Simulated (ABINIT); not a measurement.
# BW (Cmcm) in ABINIT: equation of state

Aim: energy against volume of BW in PBEsol, for its equilibrium volume and stiffness.

Program: ABINIT 10.8.3 (patched build). These are calculated values, not measurements. Logs are shortened: lines on timing, memory, paths and dates and some standing lists are left out, and cuts for length are marked. The log counts tension as positive stress, the text compression.

**1. The crystal as given**

The structure is orthorhombic, space group Cmcm (No. 63). Conventional cell: a = 3.162 Å, b = 8.482 Å, c = 3.095 Å, α = 90.00°, β = 90.00°, γ = 90.00°. Around W (site symmetry m2m) lie 7 B at 2.32 to 2.50 Å. B (site symmetry m2m) has 2 B at 1.86 Å as nearest neighbours.

The cell comes from a database or a generator and needn't be the stable form of this composition.

**2. Equation of state, PBEsol**

Contents of run.abi:

```
# Datasets: one volume each
ndtset 7
getwfk -1
scalecart1 3*0.9795861087
scalecart2 3*0.9864848297
scalecart3 3*0.9932883884
scalecart4 3*1.0000000000
scalecart5 3*1.0066227096
scalecart6 3*1.0131594038
scalecart7 3*1.0196128224

# Pseudopotentials
pp_dirpath "./"
pseudos "W.upf, B.upf"

# Structure
acell 3*1.0 Angstrom
rprim
     1.5809060600    -4.2411156800     0.0000000000
     1.5809060600     4.2411156800     0.0000000000
     0.0000000000     0.0000000000     3.0951265000
ntypat 2
znucl 74 5
natom 4
typat 1 1 2 2
xred
     0.1446147700     0.8553852300     0.2500000000
     0.8553852300     0.1446147700     0.7500000000
     0.4389781600     0.5610218400     0.2500000000
     0.5610218400     0.4389781600     0.7500000000
chkprim 0
chksymtnons 0
tolsym 1.0e-6

# Plane-wave basis
ecut 38.0

# k points
kptopt 1
ngkpt 9 9 9
nshiftk 1
shiftk 0.0 0.0 0.0

# Exchange and correlation
ixc -116133

# Bands and occupations
nband 21
occopt 3
tsmear 0.00183747

# SCF cycle
nstep 100
tolvrs 1.0e-10

# Output
iomode 3
prtwf 1
prtden 0
prteig 0
prtebands 0
```

Potentials or basis: PseudoDojo NC SR PBEsol v0.4.1 standard.

On the command line:

```sh
$ abinit run.abi > log 2>&1
```

run.abo:

```text
.Version 10.8.3 of ABINIT
 DATASET    1 : space group Cm c m (# 63); Bravais oC (1-face-center ortho.)
================================================================================
 Values of the parameters that define the memory need for DATASET  1.
     intxc =       0    ionmov =       0      iscf =       7    lmnmax =       8
     lnmax =       8     mgfft =      48  mpssoang =       4    mqgrid =    3001
     natom =       4  nloc_mem =       1    nspden =       1   nspinor =       1
    nsppol =       1      nsym =       8    n1xccc =    2501    ntypat =       2
    occopt =       3   xclevel =       2
       mpw =        2970          nfft =       73728          nkpt =         125
================================================================================
================================================================================
[... 61 lines left out ...]
 DATASET    7 : space group Cm c m (# 63); Bravais oC (1-face-center ortho.)
================================================================================
 Values of the parameters that define the memory need for DATASET  7.
     intxc =       0    ionmov =       0      iscf =       7    lmnmax =       8
     lnmax =       8     mgfft =      50  mpssoang =       4    mqgrid =    3001
     natom =       4  nloc_mem =       1    nspden =       1   nspinor =       1
    nsppol =       1      nsym =       8    n1xccc =    2501    ntypat =       2
    occopt =       3   xclevel =       2
       mpw =        3346          nfft =       90000          nkpt =         125
================================================================================
================================================================================

--------------------------------------------------------------------------------
------------- Echo of variables that govern the present computation ------------
--------------------------------------------------------------------------------
 -outvars: echo values of preprocessed input variables --------
            acell      1.8897261259E+00  1.8897261259E+00  1.8897261259E+00 Bohr
              amu      1.83850000E+02  1.08110000E+01
          chkprim           0
      chksymtnons           0
             ecut      3.80000000E+01 Hartree
           getwfk          -1
                       outvar_i_n : Printing only first  50 k-points.
              ixc     -116133
           jdtset        1    2    3    4    5    6    7
                       outvar_i_n : Printing only first  50 k-points.
         kptrlatt        9    0    0      0    9    0      0    0    9
          kptrlen1     5.15658758E+01
          kptrlen2     5.19290277E+01
          kptrlen3     5.22871703E+01
          kptrlen4     5.26404727E+01
          kptrlen5     5.29890953E+01
          kptrlen6     5.33331899E+01
          kptrlen7     5.36729009E+01
            natom           4
            nband          21
           ndtset           7
            ngfft1         48      48      32
            ngfft2         48      48      36
            ngfft3         48      48      36
            ngfft4         48      48      36
            ngfft5         48      48      36
            ngfft6         50      50      36
            ngfft7         50      50      36
             nkpt         125
            nstep         100
             nsym           8
           ntypat           2
                       prtocc : prtvol=0, do not print more k-points.
           occopt           3
           prtden           0
        prtebands           0
           prteig           0
            rprim1     1.5486336155E+00 -4.1545380055E+00  0.0000000000E+00
                       1.5486336155E+00  4.1545380055E+00  0.0000000000E+00
                       0.0000000000E+00  0.0000000000E+00  3.0319429241E+00
            rprim2     1.5595398454E+00 -4.1837962793E+00  0.0000000000E+00
                       1.5595398454E+00  4.1837962793E+00  0.0000000000E+00
                       0.0000000000E+00  0.0000000000E+00  3.0532953383E+00
            rprim3     1.5702956325E+00 -4.2126509588E+00  0.0000000000E+00
                       1.5702956325E+00  4.2126509588E+00  0.0000000000E+00
                       0.0000000000E+00  0.0000000000E+00  3.0743532131E+00
            rprim4     1.5809060600E+00 -4.2411156800E+00  0.0000000000E+00
                       1.5809060600E+00  4.2411156800E+00  0.0000000000E+00
                       0.0000000000E+00  0.0000000000E+00  3.0951265000E+00
            rprim5     1.5913759417E+00 -4.2692033575E+00  0.0000000000E+00
                       1.5913759417E+00  4.2692033575E+00  0.0000000000E+00
                       0.0000000000E+00  0.0000000000E+00  3.1156246240E+00
            rprim6     1.6017098412E+00 -4.2969262338E+00  0.0000000000E+00
                       1.6017098412E+00  4.2969262338E+00  0.0000000000E+00
                       0.0000000000E+00  0.0000000000E+00  3.1358565194E+00
            rprim7     1.6119120898E+00 -4.3242959286E+00  0.0000000000E+00
                       1.6119120898E+00  4.3242959286E+00  0.0000000000E+00
                       0.0000000000E+00  0.0000000000E+00  3.1558306664E+00
          spgroup          63
           tolsym      1.00000000E-06
           tolvrs      1.00000000E-10
           tsmear      1.83747000E-03 Hartree
            typat      1  1  2  2
                       outvars : Printing only first  50 k-points.
           xangst1     1.5486336155E+00  2.9529228893E+00  7.5798573102E-01
                       1.5486336155E+00 -2.9529228893E+00  2.2739571931E+00
                       1.5486336155E+00  5.0703510689E-01  7.5798573102E-01
                       1.5486336155E+00 -5.0703510689E-01  2.2739571931E+00
           xangst2     1.5595398454E+00  2.9737188060E+00  7.6332383456E-01
                       1.5595398454E+00 -2.9737188060E+00  2.2899715037E+00
                       1.5595398454E+00  5.1060589430E-01  7.6332383456E-01
                       1.5595398454E+00 -5.1060589430E-01  2.2899715037E+00
           xangst3     1.5702956325E+00  2.9942278598E+00  7.6858830327E-01
                       1.5702956325E+00 -2.9942278598E+00  2.3057649098E+00
                       1.5702956325E+00  5.1412742557E-01  7.6858830327E-01
                       1.5702956325E+00 -5.1412742557E-01  2.3057649098E+00
           xangst4     1.5809060600E+00  3.0144597428E+00  7.7378162500E-01
                       1.5809060600E+00 -3.0144597428E+00  2.3213448750E+00
                       1.5809060600E+00  5.1760136489E-01  7.7378162500E-01
                       1.5809060600E+00 -5.1760136489E-01  2.3213448750E+00
           xangst5     1.5913759417E+00  3.0344236343E+00  7.7890615600E-01
[... 24 lines left out ...]
                       2.9874794842E+00 -5.6965033314E+00  4.3867060575E+00
                       2.9874794842E+00  9.7812482204E-01  1.4622353525E+00
                       2.9874794842E+00 -9.7812482204E-01  4.3867060575E+00
            xcart5     3.0072646932E+00  5.7342296187E+00  1.4719193126E+00
                       3.0072646932E+00 -5.7342296187E+00  4.4157579378E+00
                       3.0072646932E+00  9.8460265869E-01  1.4719193126E+00
                       3.0072646932E+00 -9.8460265869E-01  4.4157579378E+00
            xcart6     3.0267929331E+00  5.7714659190E+00  1.4814774980E+00
                       3.0267929331E+00 -5.7714659190E+00  4.4444324939E+00
                       3.0267929331E+00  9.9099636154E-01  1.4814774980E+00
                       3.0267929331E+00 -9.9099636154E-01  4.4444324939E+00
            xcart7     3.0460723887E+00  5.8082278396E+00  1.4909139148E+00
                       3.0460723887E+00 -5.8082278396E+00  4.4727417444E+00
                       3.0460723887E+00  9.9730861046E-01  1.4909139148E+00
                       3.0460723887E+00 -9.9730861046E-01  4.4727417444E+00
             xred      1.4461477000E-01  8.5538523000E-01  2.5000000000E-01
                       8.5538523000E-01  1.4461477000E-01  7.5000000000E-01
                       4.3897816000E-01  5.6102184000E-01  2.5000000000E-01
                       5.6102184000E-01  4.3897816000E-01  7.5000000000E-01
            znucl       74.00000    5.00000

================================================================================

 chkinp: Checking input parameters for consistency, jdtset=   1.

 chkinp: Checking input parameters for consistency, jdtset=   2.
[... 29 lines left out ...]
 getcut: wavevector=  0.0000  0.0000  0.0000  ngfft=  48  48  32
         ecut(hartree)=     38.000   => boxcut(ratio)=   2.01267

--- Pseudopotential description ------------------------------------------------
- pspini: atom type   1  psp file is ./W.upf
12 -116133 3 -1 1396                          pspcod,pspxc,lmax,lloc,mmax
     nproj     2     2     2     2

- pspini: atom type   2  psp file is ./B.upf
12 -116133 1 -1 1534                          pspcod,pspxc,lmax,lloc,mmax
     nproj     2     2     0     0

   1.00063464E+03                                ecore*ucvol(ha*bohr**3)
--------------------------------------------------------------------------------

================================================================================

--- !BeginCycle
iteration_state: {dtset: 1, }
solver: {iscf: 7, nstep: 100, nline: 4, wfoptalg: 0, }
tolerances: {tolvrs: 1.00E-10, }
...
[... 1142 lines left out ...]
-Cartesian components of stress tensor (GPa)         [Pressure= -2.1300E+01 GPa]
- sigma(1 1)=  2.10848202E+01  sigma(3 2)=  0.00000000E+00
- sigma(2 2)=  2.14477896E+01  sigma(3 1)=  0.00000000E+00
- sigma(3 3)=  2.13671606E+01  sigma(2 1)=  0.00000000E+00

== END DATASET(S) ==============================================================
================================================================================

 -outvars: echo values of variables after computation  --------
            acell      1.8897261259E+00  1.8897261259E+00  1.8897261259E+00 Bohr
           etotal1    -1.5759180177E+02
           etotal2    -1.5759494235E+02
           etotal3    -1.5759645574E+02
           etotal4    -1.5759650311E+02
           etotal5    -1.5759522880E+02
           etotal6    -1.5759276326E+02
           etotal7    -1.5758922454E+02
            fcart1    -5.7150459883E-19 -4.4072679545E-03 -0.0000000000E+00
                       9.4742937418E-19  4.4072679545E-03 -0.0000000000E+00
                      -1.2122947351E-19  1.9736328432E-03 -0.0000000000E+00
                      -2.5469530183E-19 -1.9736328432E-03 -0.0000000000E+00
            fcart2     6.0799516986E-19 -3.0490911422E-03 -0.0000000000E+00
                      -6.0799516986E-19  3.0490911422E-03 -0.0000000000E+00
                      -1.9292014290E-19  1.6061144539E-03 -0.0000000000E+00
                       1.9292014290E-19 -1.6061144539E-03 -0.0000000000E+00
            fcart3    -2.6700520016E-19 -1.7794417395E-03 -0.0000000000E+00
                       4.1315222354E-19  1.7794417395E-03 -0.0000000000E+00
[... 66 lines left out ...]
                       1.5809060600E+00 -3.0144597428E+00  2.3213448750E+00
                       1.5809060600E+00  5.1760136489E-01  7.7378162500E-01
                       1.5809060600E+00 -5.1760136489E-01  2.3213448750E+00
           xangst5     1.5913759417E+00  3.0344236343E+00  7.7890615600E-01
                       1.5913759417E+00 -3.0344236343E+00  2.3367184680E+00
                       1.5913759417E+00  5.2102928842E-01  7.7890615600E-01
                       1.5913759417E+00 -5.2102928842E-01  2.3367184680E+00
           xangst6     1.6017098412E+00  3.0541282358E+00  7.8396412986E-01
                       1.6017098412E+00 -3.0541282358E+00  2.3518923896E+00
                       1.6017098412E+00  5.2441269026E-01  7.8396412986E-01
                       1.6017098412E+00 -5.2441269026E-01  2.3518923896E+00
           xangst7     1.6119120898E+00  3.0735818064E+00  7.8895766659E-01
                       1.6119120898E+00 -3.0735818064E+00  2.3668729998E+00
                       1.6119120898E+00  5.2775298854E-01  7.8895766659E-01
                       1.6119120898E+00 -5.2775298854E-01  2.3668729998E+00
             xred      1.4461477000E-01  8.5538523000E-01  2.5000000000E-01
                       8.5538523000E-01  1.4461477000E-01  7.5000000000E-01
                       4.3897816000E-01  5.6102184000E-01  2.5000000000E-01
                       5.6102184000E-01  4.3897816000E-01  7.5000000000E-01
 Calculation completed.
```

Wall time 54 min (1 thread of Intel Xeon Platinum 8259CL at 2.50GHz (Skylake/Cascade Lake), shared host); peak memory 0.24 GiB.

What came out:

- Equilibrium volume: 10.28 Å³/atom
- Bulk modulus at fixed shape and positions: 361 GPa
- Pressure derivative of the bulk modulus: 4.2

Energy against volume, from the lowest point:
```tsv
volume (Å³/atom)	energy (meV/atom)
9.754	31.98
9.961	10.62
10.169	0.32
10.376	0.00
10.584	8.67
10.791	25.44
10.999	49.51
```

Caveat: pressures at fixed basis lie under the slope of the energies; the cell was scaled at fixed shape and fractional positions, which overstates the stiffness of a crystal with free parameters, most of all of layers and chains. The run has no spin-orbit coupling, so splittings on W are missing.
